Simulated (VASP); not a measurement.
# MnS (R-3m) in VASP: notebook, part 2 of 2

VASP 6.6.1. Earlier steps stand in the parts before.

### 4 Single point, PBE, collinear spin, ferromagnetic start

INCAR reads:

```
SYSTEM = MnS
ADDGRID = .False.
ALGO = Normal
EDIFF = 0.001
ENCUT = 800
GGA = PE
ISIF = 2
ISMEAR = 0
ISPIN = 2
LASPH = .True.
LCHARG = .False.
LMAXMIX = 4
LORBIT = 11
LREAL = .False.
LWAVE = .False.
MAGMOM = 4 0
NELM = 100
PREC = Accurate
SIGMA = 0.05
```

KPOINTS reads:

```
k-points
0
Gamma
  5 5 5
  0 0 0
```

POSCAR reads:

```
MnS
1.0
    1.8299960138      1.0565486912      2.9709202777
   -1.8299960138      1.0565486912      2.9709202777
    0.0000000000     -2.1130973823      2.9709202777
Mn S
1 1
Direct
   -0.0003430000      0.0039840000     -0.0109630000
    0.4802460000      0.5015880000      0.5288910000
```

Potentials or basis: VASP PAW PBE potentials, release 64 (Mn_pv, S_h).

Command:

```console
$ cat potpaw_PBE.64/Mn_pv/POTCAR potpaw_PBE.64/S_h/POTCAR > POTCAR
$ mpirun -np 1 vasp_std > vasp.out
```

OUTCAR:

```text
SYSTEM = MnS
   EDIFF = 0.001
   ENCUT = 800
   GGA = PE
   ISIF = 2
   ISMEAR = 0
   ISPIN = 2
   LASPH = .True.
   LORBIT = 11
   LREAL = .False.
   NELM = 100
   PREC = Accurate

 Found     63 irreducible k-points:

 Following reciprocal coordinates:
            Coordinates               Weight
  0.000000  0.000000  0.000000      1.000000
  0.200000 -0.000000  0.000000      2.000000
 -0.000000  0.200000  0.000000      2.000000
  0.000000  0.000000  0.200000      2.000000
  0.400000  0.000000  0.000000      2.000000
  0.000000  0.400000  0.000000      2.000000
   k-points           NKPTS =     63   k-points in BZ     NKDIM =     63   number of bands    NBANDS=     15
   number of dos      NEDOS =    301   number of ions     NIONS =      2
   total plane-waves  NPLWV =  46656
   dimension x,y,z NGX =    36 NGY =   36 NGZ =   36
   dimension x,y,z NGXF=    72 NGYF=   72 NGZF=   72
   ions per type =               1   1
   NGX,Y,Z   is equivalent  to a cutoff of  16.42, 16.42, 16.42 a.u.
   NGXF,Y,Z  is equivalent  to a cutoff of  32.83, 32.83, 32.83 a.u.
 SYSTEM =  MnS
   PREC   = accura    normal or accurate (medium, high low for compatibility)
   ISTART =      0    job   : 0-new  1-cont  2-samecut
   ICHARG =      2    charge: 1-file 2-atom 10-const
   ISPIN  =      2    spin polarized calculation?
   LNONCOLLINEAR =      F non collinear calculations
   LSORBIT =      F    spin-orbit coupling
   LASPH  =      T    aspherical Exc in radial PAW
   ENCUT  =  800.0 eV  58.80 Ry    7.67 a.u.   8.41  8.41  8.41*2*pi/ulx,y,z
   NELM   =    100;   NELMIN=  2; NELMDL= -5     # of ELM steps
   EDIFF  = 0.1E-02   stopping-criterion for ELM
   LREAL  =      F    real-space projection
   EDIFFG = 0.1E-01   stopping-criterion for IOM
   NSW    =      0    number of steps for IOM
   IBRION =     -1    ionic relax: 0-MD 1-quasi-New 2-CG
   NFREE  =      0    steps in history (QN), initial steepest desc. (CG)
   ISIF   =      2    stress and relaxation
   ISYM   =      2    0-nonsym 1-usesym 2-fastsym
   POTIM  = 0.5000    time-step for ionic-motion
   TEBEG  =    0.0;   TEEND  =   0.0 temperature during run
   PSTRESS=    0.0 pullay stress
   NELECT =      19.0000    total number of electrons
   NUPDOWN=      -1.0000    fix difference up-down
   EMIN   =  10.00;   EMAX   =-10.00  energy-range for DOS
   EFERMI =   0.00;   METHOD = LEGACY
   ISMEAR =     0;   SIGMA  =   0.05  broadening in eV -4-tet -1-fermi 0-gaus
   EFERMI_NEDOS =   21; number of points for ismear=-14 and -15
   IALGO  =     38    algorithm
   IMIX   =      4    mixing-type and parameters
     AMIX     =   0.40;   BMIX     =  1.00
     AMIX_MAG =   1.60;   BMIX_MAG =  1.00
  volume/ion in A,a.u.               =      17.23       116.29
  Fermi-wavevector in a.u.,A,eV,Ry     =   1.342349  2.536672 24.516344  1.801900
  Thomas-Fermi vector in A             =   2.470510
   LORBIT       =     11    0 simple, 1 ext, 2 COOP (PROOUT), +10 PAW based schemes
   GGA     = PE    functional components
   LHFCALC =     F    Hartree Fock is set to
   AEXX    =    0.0000 exact exchange contribution
   IVDW    =     0    specifies the selected vdW correction
   LEPSILON=     F    determine dielectric tensor
   LRPA    =     F    only Hartree local field effects (RPA)
 spin polarized calculation
 Gauss-broadening in eV      SIGMA  =   0.05
  energy-cutoff  :      800.00
  volume of cell :       34.47
 maximum number of plane-waves:      1807
 NGX is ok and might be reduce to    36
   NGX = 17   NGY = 17   NGZ = 17

 number of electron      19.0000000 magnetization       4.5460837

 Free energy of the ion-electron system (eV)
  ---------------------------------------------------
  ext. energy  EPLUGINS =         0.00000000
  ---------------------------------------------------
  free energy    TOTEN  =       -14.06308526 eV

  energy without entropy =      -14.06180960  energy(sigma->0) =      -14.06244743

 E-fermi :   7.3629     XC(G=0): -10.8217

 val. band max:        7.1913925149   @ k =  -0.4000  -0.4000   0.2000
 cond. band min:       7.3662378524   @ k =  -0.4000  -0.2000  -0.4000
 fundamental gap:      0.1748453374
 Fermi energy:         7.3628555598

 spin component 1

 k-point     1 :       0.0000    0.0000    0.0000
  band No.  band energies     occupation
      1     -43.3491      1.00000
      2     -43.3419      1.00000
      3     -43.3322      1.00000
      4      -7.5120      1.00000
      5       3.8309      1.00000
      6       3.8589      1.00000
      7       3.8730      1.00000
      8       3.9383      1.00000
      9       3.9886      1.00000
     10       5.4373      1.00000
     11       5.4590      1.00000
     12       5.5132      1.00000
     13       9.1518      0.00000
     14      15.7286      0.00000
     15      15.8339      0.00000
[... 73 lines left out ...]
 k-point     6 :       0.0000    0.4000    0.0000
  band No.  band energies     occupation
      1     -43.3525      1.00000
      2     -43.3431      1.00000
      3     -43.3383      1.00000
      4      -6.2896      1.00000
      5       0.4084      1.00000
      6       2.4311      1.00000
      7       2.4617      1.00000
      8       4.4090      1.00000
      9       4.4244      1.00000
     10       4.7989      1.00000
     11       7.4932      0.00011
     12       7.5363      0.00000
     13      10.3952      0.00000
     14      13.0347      0.00000
     15      13.0774      0.00000

 [... further k-points ...]

 spin component 2

 k-point     1 :       0.0000    0.0000    0.0000
  band No.  band energies     occupation
      1     -38.9350      1.00000
      2     -38.9327      1.00000
      3     -38.9321      1.00000
      4      -7.2511      1.00000
      5       5.3802      1.00000
      6       5.4324      1.00000
      7       5.4543      1.00000
      8       7.4896      0.00017
      9       7.5194      0.00000
     10       7.5930      0.00000
     11       7.6391      0.00000
     12       7.6981      0.00000
     13      10.1330      0.00000
     14      16.6593      0.00000
     15      16.8270      0.00000
[... 73 lines left out ...]
 k-point     6 :       0.0000    0.4000    0.0000
  band No.  band energies     occupation
      1     -38.9435      1.00000
      2     -38.9365      1.00000
      3     -38.9343      1.00000
      4      -6.0978      1.00000
      5       1.0583      1.00000
      6       3.8798      1.00000
      7       3.9112      1.00000
      8       8.3444      0.00000
      9       8.3671      0.00000
     10       8.4466      0.00000
     11      10.0561      0.00000
     12      10.1723      0.00000
     13      11.1423      0.00000
     14      13.9505      0.00000
     15      14.0010      0.00000

 [... further k-points ...]

------------------------ aborting loop because EDIFF is reached ----------------------------------------

  FORCE on cell =-STRESS in cart. coord.  units (eV):
  Direction    XX          YY          ZZ          XY          YZ          ZX
  --------------------------------------------------------------------------------------
  -------------------------------------------------------------------------------------
  Total       -0.4887975     -0.5721066     -0.4308522      0.0422652     -0.0200690     -0.0706799
  in kB      -22.7225785    -26.5953463    -20.0288960      1.9647713     -0.9329433     -3.2856747
  external PRESSURE =     -23.1156069 kB  Pullay stress =       0.0000000 kB

 VOLUME and BASIS-vectors are now :
 -----------------------------------------------------------------------------
  energy-cutoff  :      800.00
  volume of cell :       34.47
      direct lattice vectors                 reciprocal lattice vectors
     1.829996014  1.056548691  2.970920278     0.273224639  0.157746319  0.112198680
    -1.829996014  1.056548691  2.970920278    -0.273224639  0.157746319  0.112198680
     0.000000000 -2.113097382  2.970920278     0.000000000 -0.315492638  0.112198680

 POSITION                                       TOTAL-FORCE (eV/Angst)
 -----------------------------------------------------------------------------------
      1.82208     -1.02954      5.92009        -0.102142     -0.312393      0.162911
     -0.03906     -0.08024      4.48824         0.102142      0.312393     -0.162911
 -----------------------------------------------------------------------------------
    total drift:                                0.000443      0.001606     -0.000758

  FREE ENERGIE OF THE ION-ELECTRON SYSTEM (eV)
  ---------------------------------------------------
  free  energy   TOTEN  =       -14.0630852646 eV

  energy  without entropy=      -14.0618096015  energy(sigma->0) =      -14.06244743

 total charge

# of ion       s       p       d       tot
------------------------------------------
    1        0.220   6.171   4.951  11.343
    2        0.812   1.289   0.000   2.101
--------------------------------------------------
tot          1.032   7.461   4.951  13.444

 magnetization (x)

# of ion       s       p       d       tot
------------------------------------------
    1        0.050   0.040   4.063   4.153
    2        0.020   0.035   0.000   0.054
--------------------------------------------------
tot          0.069   0.075   4.063   4.207
```

Run time: 88 s. Hardware: 1 thread of Intel Xeon Platinum 8488C (Sapphire Rapids), shared host; peak memory 0.3 GiB.

The run converged, but some of its settings lie outside the range that counts as converged, so its numbers aren't taken as properties of the crystal.

Results:

| Item | Value |
| --- | --- |
| Free energy | -14.0631 eV |
| Pressure | -2.3 GPa |
| Largest force | 0.367 eV/Å |
| Band gap on the k mesh | none (metal or under the smearing width) |
| Net moment | 4.55 μB per cell |
| Site moments | Mn +4.15; S +0.05 μB |
| Valence electrons inside the program's atomic spheres | Mn 11.34; S 2.10 |

Caveat: the k mesh is coarse (spacing up to 0.42 Å⁻¹), so the values aren't converged; a cell with one magnetic atom can't hold antiferromagnetic order, which such compounds often take; semilocal functionals often make such compounds metallic where correlation or magnetic order opens a gap, which also shifts bond lengths.

### 5 Single point, PBE, collinear spin, ferromagnetic start

Changes to INCAR since step 4:

```diff
@@ -3,3 +3,3 @@
 ALGO = Normal
-EDIFF = 0.001
+EDIFF = 1E-4
 ENCUT = 800
```

KPOINTS is that of step 4.

POSCAR reads:

```
MnS
1.0
    1.8299960138      1.0565486912      2.9709202777
   -1.8299960138      1.0565486912      2.9709202777
    0.0000000000     -2.1130973823      2.9709202777
Mn S
1 1
Direct
    0.0000000000      0.0000000000      0.0000000000
    0.5000000000      0.5000000000      0.5000000000
```

Potentials or basis: VASP PAW PBE potentials, release 64 (Mn_pv, S_h).

Command:

```console
$ cat potpaw_PBE.64/Mn_pv/POTCAR potpaw_PBE.64/S_h/POTCAR > POTCAR
$ mpirun -np 1 vasp_std > vasp.out
```

OUTCAR:

```text
SYSTEM = MnS
   EDIFF = 1E-4
   ENCUT = 800
   GGA = PE
   ISIF = 2
   ISMEAR = 0
   ISPIN = 2
   LASPH = .True.
   LORBIT = 11
   LREAL = .False.
   NELM = 100
   PREC = Accurate

 Found     19 irreducible k-points:

 Following reciprocal coordinates:
            Coordinates               Weight
  0.000000  0.000000  0.000000      1.000000
  0.200000 -0.000000  0.000000      6.000000
  0.400000  0.000000  0.000000      6.000000
  0.200000  0.200000  0.000000      6.000000
  0.400000  0.200000 -0.000000     12.000000
 -0.400000  0.200000 -0.000000     12.000000
   k-points           NKPTS =     19   k-points in BZ     NKDIM =     19   number of bands    NBANDS=     15
[... 309 lines left out ...]
 -----------------------------------------------------------------------------
  energy-cutoff  :      800.00
  volume of cell :       34.47
      direct lattice vectors                 reciprocal lattice vectors
     1.829996014  1.056548691  2.970920278     0.273224639  0.157746319  0.112198680
    -1.829996014  1.056548691  2.970920278    -0.273224639  0.157746319  0.112198680
     0.000000000 -2.113097382  2.970920278     0.000000000 -0.315492638  0.112198680

 POSITION                                       TOTAL-FORCE (eV/Angst)
 -----------------------------------------------------------------------------------
      0.00000      0.00000      0.00000        -0.000000     -0.000000      0.000000
      0.00000      0.00000      4.45638         0.000000      0.000000      0.000000
 -----------------------------------------------------------------------------------
    total drift:                                0.000000      0.000000      0.000000

  FREE ENERGIE OF THE ION-ELECTRON SYSTEM (eV)
  ---------------------------------------------------
  free  energy   TOTEN  =       -14.0857735963 eV

  energy  without entropy=      -14.0840872451  energy(sigma->0) =      -14.08493042

 total charge

# of ion       s       p       d       tot
------------------------------------------
    1        0.218   6.169   4.948  11.335
    2        0.812   1.288   0.000   2.100
--------------------------------------------------
tot          1.030   7.457   4.948  13.435

 magnetization (x)

# of ion       s       p       d       tot
------------------------------------------
    1        0.050   0.039   4.070   4.159
    2        0.020   0.034   0.000   0.054
--------------------------------------------------
tot          0.070   0.073   4.070   4.213
```

OSZICAR:

```text
N       E                     dE             d eps       ncg     rms          rms(c)
DAV:   1     0.163656762933E+03    0.16366E+03   -0.13375E+04  1140   0.179E+03
DAV:   2    -0.851813358969E+01   -0.17217E+03   -0.16509E+03  1224   0.398E+02
DAV:   3    -0.151133644125E+02   -0.65952E+01   -0.65420E+01  1385   0.826E+01
DAV:   4    -0.152238111590E+02   -0.11045E+00   -0.11038E+00  1387   0.109E+01
DAV:   5    -0.152263487558E+02   -0.25376E-02   -0.25375E-02  1487   0.165E+00    0.937E+00
DAV:   6    -0.142096304059E+02    0.10167E+01   -0.87749E+00  1217   0.380E+01    0.947E+00
DAV:   7    -0.140751129971E+02    0.13452E+00   -0.11641E+00  1148   0.176E+01    0.550E+00
DAV:   8    -0.140906023505E+02   -0.15489E-01   -0.50952E-02  1406   0.233E+00    0.312E+00
DAV:   9    -0.140820488928E+02    0.85535E-02   -0.37797E-02  1238   0.207E+00    0.650E-01
DAV:  10    -0.140843816407E+02   -0.23327E-02   -0.83851E-03  1266   0.105E+00    0.452E-01
DAV:  11    -0.140857515234E+02   -0.13699E-02   -0.98934E-04  1287   0.408E-01    0.859E-02
DAV:  12    -0.140857735963E+02   -0.22073E-04   -0.21152E-04  1190   0.115E-01
   1 F= -.14085774E+02 E0= -.14084930E+02  d E =-.168635E-02  mag=     4.5517
```

stdout:

```text
POSCAR found type information on POSCAR MnS
 POSCAR found :  2 types and       2 ions
 scaLAPACK will be used
 LDA part: xc-table for (Slater+PW92), standard interpolation
 POSCAR, INCAR and KPOINTS ok, starting setup
 FFT: planning ... GRIDC
 FFT: planning ... GRID_SOFT
 FFT: planning ... GRID
 WAVECAR not read
 entering main loop
```

Wall time 37 s (1 thread of Intel Xeon Platinum 8488C (Sapphire Rapids), shared host); peak memory 0.24 GiB.

These settings aren't checked as converged: the numbers below hold their error.

What came out:

```
Free energy                                           : -14.0858 eV
Pressure                                              : -2.8 GPa
Band gap on the k mesh                                : none (metal or under the smearing width)
Net moment                                            : 4.55 μB per cell
Site moments                                          : Mn +4.16; S +0.05 μB
Valence electrons inside the program's atomic spheres : Mn 11.34; S 2.10
```

Caveat: the k mesh is coarse (spacing up to 0.42 Å⁻¹), so the values aren't converged; a cell with one magnetic atom can't hold antiferromagnetic order, which such compounds often take; semilocal functionals often make such compounds metallic where correlation or magnetic order opens a gap, which also shifts bond lengths.

### 6 Single point, PBE, collinear spin, ferromagnetic start

INCAR is that of step 5.

KPOINTS is that of step 5.

POSCAR reads:

```
MnS
1.0
    1.8299960138      1.0565486912      2.9709202777
   -1.8299960138      1.0565486912      2.9709202777
    0.0000000000     -2.1130973823      2.9709202777
Mn S
1 1
Direct
   -0.0003430000      0.0039840000     -0.0109630000
    0.4802460000      0.5015880000      0.5288910000
```

Potentials or basis: VASP PAW PBE potentials, release 64 (Mn_pv, S_h).

Command:

```console
$ cat potpaw_PBE.64/Mn_pv/POTCAR potpaw_PBE.64/S_h/POTCAR > POTCAR
$ mpirun -np 1 vasp_std > vasp.out
```

Run time: 94 s. Hardware: 1 thread of Intel Xeon Platinum 8488C (Sapphire Rapids), shared host; peak memory 0.3 GiB.

The run converged, but some of its settings lie outside the range that counts as converged, so its numbers aren't taken as properties of the crystal.

Results:

| Item | Value |
| --- | --- |
| Free energy | -14.0631 eV |
| Pressure | -2.2 GPa |
| Largest force | 0.367 eV/Å |
| Band gap on the k mesh | none (metal or under the smearing width) |
| Net moment | 4.55 μB per cell |
| Site moments | Mn +4.15; S +0.06 μB |
| Valence electrons inside the program's atomic spheres | Mn 11.34; S 2.10 |

Caveat: the k mesh is coarse (spacing up to 0.42 Å⁻¹), so the values aren't converged; a cell with one magnetic atom can't hold antiferromagnetic order, which such compounds often take; semilocal functionals often make such compounds metallic where correlation or magnetic order opens a gap, which also shifts bond lengths.
